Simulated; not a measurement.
The system is PtS.

```
CELL_PARAMETERS angstrom
3.49446 0.00000 0.00000
0.00000 3.49446 0.00000
0.00000 0.00000 6.11629
ATOMIC_POSITIONS crystal
Pt 0.00000 0.50000 0.00000
Pt 0.50000 0.00000 0.50000
S 0.00000 0.00000 0.25000
S 0.00000 0.00000 0.75000
```

The cell comes from a database or a generator and needn't be the stable form of this composition.

Base run:

| Property | Result |
| --- | --- |
| Program | unnamed code |
| Functional | PBEsol |
| Potentials or basis | all-electron LAPW, scalar-relativistic |
| Cutoff | 281 eV (chosen from the basis error) |
| Basis error allowed | 0.002 eV/atom |
| k mesh | 6 × 6 × 4 |
| Occupations | fermi-dirac, width 0.05 eV |
| Spin | no spin polarisation |

Its results: band gap on the k mesh 0.45 eV, direct; pressure -2.9 GPa.

The run is repeated on the same cell with these changes: potentials or basis from all-electron LAPW, scalar-relativistic to all-electron LAPW, relativistic spinors; spin from no spin polarisation to spin-orbit coupling, no magnetisation. What comes out?

Band gap on the k mesh 0.38 eV, direct; pressure -2.9 GPa.

Spin-orbit coupling splits the band edges, which narrows the gap.

Caveats: spin-orbit coupling is left out, which moves the levels of the heavy elements (some runs).

Wall time of the runs with 4 atoms in the input: PBEsol band structure, 40 s; PBEsol band structure with spin-orbit coupling, 6.9 min. They ran on 2 threads of Arm Neoverse V1. The times give a sense of scale, and aren't a controlled comparison. The hosts were shared, so the times are rough. The program was a development build.
